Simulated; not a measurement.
# ScS (Fm-3m): settings compared

Aim: see how the results for ScS move with the level of theory and the settings. Levels: PBE, revPBE. Tasks: phonons, single point, equation of state.

All numbers are computed with an electronic-structure code; they aren't measurements. Logs are shortened: lines on timing, memory, paths and dates and some standing lists are left out, and cuts for length are marked.

### Step 1. The crystal as given

The structure is cubic, space group Fm-3m (No. 225). The conventional cell has a = 5.166 Å, b = 5.166 Å, c = 5.166 Å, α = 90.00°, β = 90.00°, γ = 90.00°. Around Sc (site symmetry m-3m) lie 6 S at 2.58 Å. Around S (site symmetry m-3m) lie 6 Sc at 2.58 Å.

### Step 2. Phonons, PBE

input.yaml

```yaml
crystal:
  lattice:
    - [0.0, 2.583, 2.583]
    - [2.583, 0.0, 2.583]
    - [2.583, 2.583, 0.0]
  atoms:
    - { symbol: Sc, position: [0.5, 0.5, 0.5] }
    - { symbol: S, position: [0.0, 0.0, 0.0] }
hamiltonian:
  xc: pbe
  pseudopotentials: { kind: paw }
kpoints:
  mp_grid: { grid: [8, 8, 8] }
scf:
  occupations: { method: fermi_dirac, width: 0.05 }
phonons:
  method: dfpt
  qmesh: [2, 2, 2]
  temperatures: { t_max: 1000, t_step: 100 }
  qpath:
    path:
      - [[0.0, 0.0, 0.0], [0.5, 0.0, 0.5], [0.5, 0.25, 0.75], [0.375, 0.375, 0.75], [0.0, 0.0, 0.0], [0.5, 0.5, 0.5], [0.625, 0.25, 0.625], [0.5, 0.25, 0.75], [0.5, 0.5, 0.5], [0.375, 0.375, 0.75]]
      - [[0.625, 0.25, 0.625], [0.5, 0.0, 0.5]]
    npoints: 8
```

Potentials or basis: built-in PAW.

On the command line:

```console
dft run input.yaml --threads 2 --pin off --max-ram 5120MiB --backend cpu --events-out ev --progress --plain --runs-dir out
```

Standard output:

```text
Warning: RAYON_NUM_THREADS=2 ignored (pool sized by the plan → 2); use --threads N
Engine: dft, aarch64-unknown-linux-gnu
Pseudopotentials: kind: paw
Pseudopotential: Sc, paw, valence charge 11, recommended cutoff 420 eV (normal), Sc.paw
Pseudopotential: S, paw, valence charge 6, recommended cutoff 420 eV (normal), S.paw
Functional definition: PBE
  parameter kappa = 0.804
  parameter beta = 0.06672455060314922
  exchange = pbe_x(kappa = kappa, mu = beta*pi^2/3)
  correlation = pbe_c(beta = beta)
Crystal: 2 atoms, lattice volume = 34.467 Å³
Basis set: ecut = 420 eV, 645 PW (Γ), exchange–correlation on 50×50×50 points (8 copies of the dense FFT grid, shifted against one another)
Bands: 13, of which v1, the nominal top of the filled ones, is band 9 counted from 1 (8 counted from 0)
Symmetry: 48 space group operations
k-points: 29 of 512
Non-local potential: Sc, projectors of the file, l = 0: 3, l = 1: 2, l = 2: 3, l = 3: 1
Non-local potential: S, projectors of the file, l = 0: 2, l = 1: 2, l = 2: 2
PAW form: soft (Blöchl's): semilocal exchange-correlation on the pseudo side does not see the compensation charge
PAW one-centre angular grid: Sc, 590 points (default); XC on 64 Gauss nodes
PAW one-centre angular grid: S, 110 points (default); XC on 64 Gauss nodes
Initial density: superposition of atomic densities (neutral atoms: chi_scale 0, normalization atom), corrected by the library's trained network
Initial wavefunctions: pseudopotential atomic-orbital guess
Functional: x = pbe(κ = 0.804, μ = 0.2195149727645171), c = pbe(β = 0.06672455060314922)
SCF iter   1: F=—  HF=-3041.632466 eV  |F-HF|=—  |Δ(HF+E_count)|=         —  Δρ=9.97e-4  dr2=3.10e-4  ethr=1.77e-3  ⟨swp⟩=6.0  Hψ=4482  notcnv=0
automatic band count: the SCF goes on with 17 bands, as 13 were too few: the levels above may hold too much charge
preconditioner: auto → none  [metal: Δε(μ)=0.050 eV  Ē_g=11.339 eV  σ=0.050 eV  W_gap=0.24  n_scr=8 (ndim 8)  ℏωp=19.0 eV  f_vac=0.000  D(μ)=1.85/eV (n_scr^D=14)  sad-step TF]
SCF iter   2: F=—  HF=-3041.631518 eV  |F-HF|=—  |Δ(HF+E_count)|=   9.48e-4  Δρ=6.77e-4  dr2=2.55e-4  ethr=1.83e-6  ⟨swp⟩=2.2  Hψ=906  notcnv=0  defer=2
SCF iter   3: F=—  HF=-3041.631504 eV  |F-HF|=—  |Δ(HF+E_count)|=   1.36e-5  Δρ=2.34e-4  dr2=2.46e-5  ethr=1.50e-6  ⟨swp⟩=1.8  Hψ=494  notcnv=0  defer=2
SCF iter   4: F=—  HF=-3041.631515 eV  |F-HF|=—  |Δ(HF+E_count)|=   1.09e-5  Δρ=3.54e-5  dr2=4.02e-7  ethr=1.45e-7  ⟨swp⟩=2.2  Hψ=546  notcnv=0  defer=2
SCF iter   5: F=—  HF=-3041.631515 eV  |F-HF|=—  |Δ(HF+E_count)|=   2.06e-7  Δρ=1.81e-5  dr2=1.56e-7  ethr=2.37e-9  ⟨swp⟩=2.6  Hψ=664  notcnv=0  defer=2
SCF iter   6: F=—  HF=-3041.631515 eV  |F-HF|=—  |Δ(HF+E_count)|=   3.93e-8  Δρ=5.56e-6  dr2=1.49e-8  ethr=9.20e-10  ⟨swp⟩=2.3  Hψ=551  notcnv=0  defer=2
SCF iter   7: F=—  HF=-3041.631515 eV  |F-HF|=—  |Δ(HF+E_count)|=   4.78e-9  Δρ=1.17e-6  dr2=6.58e-10  ethr=8.76e-11  ⟨swp⟩=2.1  Hψ=541  notcnv=0  defer=2
SCF iter   8: F=—  HF=-3041.631515 eV  |F-HF|=—  |Δ(HF+E_count)|=  2.18e-10  Δρ=1.49e-7  dr2=1.09e-11  ethr=3.87e-12  ⟨swp⟩=2.1  Hψ=578  notcnv=0  defer=2
SCF iter   9: F=-3041.631515 eV  HF=-3041.631515 eV  |F-HF|=0.00e0  |Δ(HF+E_count)|=  2.73e-12  Δρ=1.35e-8  dr2=8.86e-14  ethr=1.00e-12  ⟨swp⟩=7.1  Hψ=1919  notcnv=0
SCF 1 converged in 9 iterations: F = -3041.631515 eV  dr2 = 8.86e-14
phonons: the bands overlap, so this run is a metal and interpolates without the dipole-dipole term. If the crystal is really an insulator or semiconductor, its LO-TO splitting is missing
NSCF: frozen V_eff on 29 k-points
NSCF: frozen V_eff on 59 k-points
DFPT response loops at q = (0, 0, 0) (fractional): preconditioner auto → Kerker (q_TF=auto, 2.425 Å⁻¹) (partly filled bands, converged f_vac=0.000); β = 1.00, the filter's whole step (`scf.mixing.beta` (0.50) is not read by the response loops under this deck's `scf.mixing.preconditioner`; to damp them name `kerker` or `kerker_dos`, under which they read `scf.mixing.beta`, and type it under 1.00, their step now; both keys bind the ground state too); Broyden in place of MSR1
NSCF: frozen V_eff on 300 k-points
DFPT response loops at q = (0, 0, -0.5) (fractional): mixed as the last ones told, above
NSCF: frozen V_eff on 190 k-points
DFPT response loops at q = (0, -0.5, -0.5) (fractional): mixed as the last ones told, above
SCF converged after 9 iterations
Free energy (F): -3041.631515 eV
Harris-Foulkes:  -3041.631515 eV  (|F-HF|=0.00e0)
Internal energy: -3041.617702 eV  (E = F + TS)
E sigma→0 (E₀):  -3041.624609 eV
Entropy (-TS):   -0.013813 eV (-6.907 meV/atom)
Fermi energy:    12.500984 eV
--- Per-component energies (eV) ---
  E_band       = -123.779351
  E_kinetic    = 374.107618
  E_local      = -857.938561  (includes V_loc(G=0)·N_el)
  E_nonlocal   = 110.798936
  E_hartree    = 295.796525
  E_xc         = -204.574693
  E_vxc        = -220.877396  (∫ρ·V_xc dr)
  E_paw        = -1556.118587  (= ΣΔE_a)
  E_vpaw       = -121.463009  (= ΣTr[D̂ρ^β])
  E_aug_tail   = 0.000013  (compensation charges beyond the density's cutoff)
  E_ewald      = -1203.688952
  E_smearing   = -0.013813  (= −TS)
  E_closure    = -0.000000  (closes the sum)
  Σ components = -3041.631515   (vs F -3041.631515, Δ=0.00e0)
--- Band table (eV; the first three rows and the last of 29) ---
  k-point 0: bands = ["-37.8001", "-16.4096", "-16.4096", "-16.4096", "-3.1206", "9.4923", "9.4923", "9.4923", "12.1754", "12.1754", "12.1754", "12.6809", "12.6809", "15.1584", "21.1387", "22.7735", "22.7735"]
  k-point 1: bands = ["-37.7976", "-16.4394", "-16.4122", "-16.4122", "-2.9461", "8.5058", "8.9990", "8.9990", "12.4383", "12.4383", "12.4464", "13.3759", "13.3759", "15.9540", "20.8249", "22.4513", "22.4513"]
  k-point 2: bands = ["-37.7914", "-16.5104", "-16.4185", "-16.4185", "-2.4861", "6.8354", "8.2142", "8.2142", "12.8527", "13.0557", "13.0557", "14.8258", "14.8258", "17.0132", "20.3163", "21.1903", "21.1903"]
  k-point 28: bands = ["-37.7771", "-16.5191", "-16.5191", "-16.4803", "-1.7718", "6.6968", "6.6968", "7.0523", "13.2936", "13.2936", "14.4494", "14.8221", "14.8643", "19.5834", "20.0988", "20.0988", "20.6791"]
--- Phonons (Γ-DFPT): 2 representative perturbations + reference (Σ response iterations 6) ---
  ASR residual: 4.525e-4 → 0.000e0 eV/Å²; symmetrization residual: 9.692e-7 eV/Å²
  ASR residual per site (eV/Å²): 4.53e-4 3.65e-6
  Γ frequencies (cm⁻¹): 0.00 0.00 0.00 322.81 322.81 322.81
--- Phonons (arbitrary-q DFPT): 3 irreducible q on the 2×2×2 mesh ---
  q = [0.0000, 0.0000, 0.0000] (star 1, of the zone-centre solve; hermiticity 2.70e-7, symmetrization 2.94e-13): -0.00 -0.00 0.00 322.81 322.81 322.81
  q = [0.0000, 0.0000, -0.5000] (star 4, 2 solved perturbations on 150 of 512 k-point pairs; hermiticity 2.97e-14, symmetrization 1.34e-13): -63.60 182.61 182.61 278.58 278.58 317.30
  q = [0.0000, -0.5000, -0.5000] (star 3, 4 solved perturbations in 308 linear systems a pass and spin channel, the states on 95 of 512 k-point pairs; hermiticity 1.05e-6, symmetrization 1.32e-13): 113.74 114.55 114.55 327.41 327.41 339.18
  sum rule: each row above includes the acoustic sum rule's correction from the zone centre's row sums; it moved no ω² by more than (1.65 cm⁻¹)²
  mesh force constants: q→R imaginary residual 4.02e-17; ASR residual 4.525e-4 → 0.000e0 eV/Å²; symmetrization residual 7.105e-15 eV/Å²
  interpolated dispersion: 82 rows × 6 modes
  density of states and harmonic sums: on the 22×22×22 q-mesh, interpolated from the force constants of a 2×2×2 supercell (no non-analytic term)
  largest difference from the sums on the solved wave vectors: F 1.89e-1 eV, S 2.58e-4 and C_V 6.97e-5 eV/K
  zero-point energy: 0.079056 eV/cell   skipped modes (ω ≤ 0): 30, of them read as no rigid motion or as one in doubt: 27 (6.799e-2 modes/cell left out, lowest -63.60 cm⁻¹)   left out of the sums: 1.14e-2 of the cell's modes: C_V's classical limit lies that fraction below 3 k_B per atom; for a crystal, a wire or a layer, F and S can be off by more, and a phonons.interpolated_qmesh denser along its periods is the remedy for the sampling
```

phbands.tsv:

```text
# q_distance	omega_0_inv_cm	omega_1_inv_cm	omega_2_inv_cm	omega_3_inv_cm	omega_4_inv_cm	omega_5_inv_cm	omega_0_thz	omega_1_thz	omega_2_thz	omega_3_thz	omega_4_thz	omega_5_thz
[... 81 lines left out ...]
7.538638	104.553306	121.518643	133.015611	319.804328	321.060623	338.129735	3.134429	3.643037	3.987708	9.587493	9.625155	10.136874
7.592390	107.816449	119.388414	126.804780	322.524537	323.187191	338.503712	3.232256	3.579175	3.801512	9.669042	9.688908	10.148086
7.646141	110.388363	117.451129	121.652599	324.654780	324.962953	338.797327	3.309360	3.521096	3.647053	9.732905	9.742144	10.156888
7.699893	112.242938	115.900148	117.778398	326.183613	326.299456	339.008776	3.364959	3.474599	3.530908	9.778739	9.782212	10.163227
7.753644	113.362475	114.897250	115.368644	327.103660	327.129391	339.136419	3.398522	3.444533	3.458665	9.806321	9.807092	10.167054
7.807396	113.736764	114.550312	114.550312	327.410786	327.410786	339.179104	3.409742	3.434132	3.434132	9.815528	9.815528	10.168334
```

Wall time 14 s (2 threads of Arm Neoverse V2, shared host); peak memory 0.53 GiB.

Results:

```yaml
Free_energy: -3041.6315 eV
Band_gap_on_the_k_mesh: none (metal or under the smearing width)
Highest_phonon_frequency: 339 cm⁻¹
Most_unstable_mode: 64i cm⁻¹
```

Phonon frequencies in cm⁻¹ (negative: imaginary):
```
                q point              frequencies
  (0.000, 0.000, 0.000)        0 0 0 323 323 323
 (0.000, 0.000, -0.500)  -64 183 183 279 279 317
(0.000, -0.500, -0.500)  114 115 115 327 327 339
```

Caveat: some modes are imaginary; the q mesh is small, so phonon branches between its points and thermal values are rough.

### Step 3. Single point, revPBE, 16.20 Å³/atom (volume scaled by 0.94)

input.yaml

```yaml
crystal:
  lattice:
    - [0.0, 2.5302709188, 2.5302709188]
    - [2.5302709188, 0.0, 2.5302709188]
    - [2.5302709188, 2.5302709188, 0.0]
  atoms:
    - { symbol: Sc, position: [0.5, 0.5, 0.5] }
    - { symbol: S, position: [0.0, 0.0, 0.0] }
hamiltonian:
  xc: revpbe
  pseudopotentials: { kind: paw }
kpoints:
  mp_grid: { grid: [9, 9, 9] }
scf:
  occupations: { method: fermi_dirac, width: 0.05 }
output:
  forces: true
  stress: true
  eigenvalues: true
```

Potentials or basis: built-in PAW.

On the command line:

```console
dft run input.yaml --threads 2 --pin off --max-ram 5120MiB --backend cpu --events-out ev --progress --plain --runs-dir out
```

Wall time 0.63 s (2 threads of Arm Neoverse V2, shared host); peak memory 0.29 GiB.

It converged, with:

```
Free energy            : -3046.9893 eV
Pressure               : 13.4 GPa
Band gap on the k mesh : none (metal or under the smearing width)
```

Caveat: the PAW data sets come from PBE, with cores solved anew for the run's functional, which leaves a small shift of forces and pressure.

### Step 4. Single point, revPBE, 16.54 Å³/atom (volume scaled by 0.96)

input.yaml, as its differences from that of step 3:

```diff
@@ -2,5 +2,5 @@
   lattice:
-    - [0.0, 2.5302709188, 2.5302709188]
-    - [2.5302709188, 0.0, 2.5302709188]
-    - [2.5302709188, 2.5302709188, 0.0]
+    - [0.0, 2.5480903152, 2.5480903152]
+    - [2.5480903152, 0.0, 2.5480903152]
+    - [2.5480903152, 2.5480903152, 0.0]
   atoms:
```

On the command line:

```console
dft run input.yaml --threads 2 --pin off --max-ram 5120MiB --backend cpu --events-out ev --progress --plain --runs-dir out
```

Wall time 0.65 s (2 threads of Arm Neoverse V2, shared host); peak memory 0.29 GiB.

It converged, with:

* Free energy: -3047.0402 eV
* Pressure: 10.4 GPa
* Band gap on the k mesh: none (metal or under the smearing width)

Caveat: the PAW data sets come from PBE, with cores solved anew for the run's functional, which leaves a small shift of forces and pressure.

### Step 5. Single point, revPBE, 16.89 Å³/atom (volume scaled by 0.98)

input.yaml, as its differences from that of step 4:

```diff
@@ -2,5 +2,5 @@
   lattice:
-    - [0.0, 2.5480903152, 2.5480903152]
-    - [2.5480903152, 0.0, 2.5480903152]
-    - [2.5480903152, 2.5480903152, 0.0]
+    - [0.0, 2.5656639072, 2.5656639072]
+    - [2.5656639072, 0.0, 2.5656639072]
+    - [2.5656639072, 2.5656639072, 0.0]
   atoms:
```

On the command line:

```console
dft run input.yaml --threads 2 --pin off --max-ram 5120MiB --backend cpu --events-out ev --progress --plain --runs-dir out
```

Run time: 0.66 s. Hardware: 2 threads of Arm Neoverse V2, shared host; peak memory 0.29 GiB.

The run converged. Its results:

* Free energy: -3047.0790 eV
* Pressure: 7.7 GPa
* Band gap on the k mesh: none (metal or under the smearing width)

Caveat: the PAW data sets come from PBE, with cores solved anew for the run's functional, which leaves a small shift of forces and pressure.

### Step 6. Single point, revPBE, 17.23 Å³/atom

input.yaml, as its differences from that of step 5:

```diff
@@ -2,5 +2,5 @@
   lattice:
-    - [0.0, 2.5656639072, 2.5656639072]
-    - [2.5656639072, 0.0, 2.5656639072]
-    - [2.5656639072, 2.5656639072, 0.0]
+    - [0.0, 2.583, 2.583]
+    - [2.583, 0.0, 2.583]
+    - [2.583, 2.583, 0.0]
   atoms:
```

Potentials or basis: built-in PAW.

On the command line:

```console
dft run input.yaml --threads 2 --pin off --max-ram 5120MiB --backend cpu --events-out ev --progress --plain --runs-dir out
```

Wall time 0.68 s (2 threads of Arm Neoverse V2, shared host); peak memory 0.29 GiB.

The run converged. Its results:

- Free energy: -3047.1067 eV
- Pressure: 5.3 GPa
- Band gap on the k mesh: none (metal or under the smearing width)

Caveat: the PAW data sets come from PBE, with cores solved anew for the run's functional, which leaves a small shift of forces and pressure.

### Step 7. Single point, revPBE, 17.58 Å³/atom (volume scaled by 1.02)

input.yaml, as its differences from that of step 6:

```diff
@@ -2,5 +2,5 @@
   lattice:
-    - [0.0, 2.583, 2.583]
-    - [2.583, 0.0, 2.583]
-    - [2.583, 2.583, 0.0]
+    - [0.0, 2.6001064588, 2.6001064588]
+    - [2.6001064588, 0.0, 2.6001064588]
+    - [2.6001064588, 2.6001064588, 0.0]
   atoms:
@@ -19 +19,5 @@
   eigenvalues: true
+  write_density: true
+  write_potential: true
+  elf: true
+  volumetric_format: npy
```

On the command line:

```console
dft run input.yaml --threads 2 --pin off --max-ram 5120MiB --backend cpu --events-out ev --progress --plain --runs-dir out
```

It took 0.86 s on 2 threads of Arm Neoverse V2, shared host; peak memory 0.3 GiB.

Results (log left out):

| Quantity | Value |
| --- | --- |
| Free energy | -3047.1246 eV |
| Pressure | 3.1 GPa |
| Band gap on the k mesh | none (metal or under the smearing width) |

Caveat: the PAW data sets come from PBE, with cores solved anew for the run's functional, which leaves a small shift of forces and pressure.

### Step 8. Single point, revPBE, 17.92 Å³/atom (volume scaled by 1.04)

input.yaml

```yaml
crystal:
  lattice:
    - [0.0, 2.6169907401, 2.6169907401]
    - [2.6169907401, 0.0, 2.6169907401]
    - [2.6169907401, 2.6169907401, 0.0]
  atoms:
    - { symbol: Sc, position: [0.5, 0.5, 0.5] }
    - { symbol: S, position: [0.0, 0.0, 0.0] }
hamiltonian:
  xc: revpbe
  pseudopotentials: { kind: paw }
kpoints:
  mp_grid: { grid: [9, 9, 9] }
scf:
  occupations: { method: fermi_dirac, width: 0.05 }
output:
  forces: true
  stress: true
  eigenvalues: true
```

On the command line:

```console
dft run input.yaml --threads 2 --pin off --max-ram 5120MiB --backend cpu --events-out ev --progress --plain --runs-dir out
```

It took 0.71 s on 2 threads of Arm Neoverse V2, shared host; peak memory 0.3 GiB.

Results (log left out):

| Property | Result |
| --- | --- |
| Free energy | -3047.1335 eV |
| Pressure | 1.1 GPa |
| Band gap on the k mesh | none (metal or under the smearing width) |

Caveat: the PAW data sets come from PBE, with cores solved anew for the run's functional, which leaves a small shift of forces and pressure.

### Step 9. Single point, revPBE, 18.27 Å³/atom (volume scaled by 1.06)

input.yaml, as its differences from that of step 8:

```diff
@@ -2,5 +2,5 @@
   lattice:
-    - [0.0, 2.6169907401, 2.6169907401]
-    - [2.6169907401, 0.0, 2.6169907401]
-    - [2.6169907401, 2.6169907401, 0.0]
+    - [0.0, 2.6336599203, 2.6336599203]
+    - [2.6336599203, 0.0, 2.6336599203]
+    - [2.6336599203, 2.6336599203, 0.0]
   atoms:
@@ -19 +19,5 @@
   eigenvalues: true
+  write_density: true
+  write_potential: true
+  elf: true
+  volumetric_format: npy
```

Potentials or basis: built-in PAW.

On the command line:

```console
dft run input.yaml --threads 2 --pin off --max-ram 5120MiB --backend cpu --events-out ev --progress --plain --runs-dir out
```

Run time: 0.92 s. Hardware: 2 threads of Arm Neoverse V2, shared host; peak memory 0.3 GiB.

It converged, with:

| Item | Value |
| --- | --- |
| Free energy | -3047.1342 eV |
| Pressure | -0.7 GPa |
| Band gap on the k mesh | none (metal or under the smearing width) |

Caveat: the PAW data sets come from PBE, with cores solved anew for the run's functional, which leaves a small shift of forces and pressure.

### Step 10. Equation of state, revPBE

Potentials or basis: built-in PAW.

This step only gathers the single runs of the series.

Results:

- Equilibrium volume: 18.13 Å³/atom
- Bulk modulus: 94 GPa
- Pressure derivative of the bulk modulus: 4.2

Energy against volume, from the lowest point:
```tsv
volume (Å³/atom)	energy (meV/atom)
16.199	72.47
16.544	47.00
16.889	27.61
17.233	13.72
17.578	4.80
17.923	0.37
18.267	0.00
```

Caveat: the potentials were made for another functional, which shifts forces and pressure.
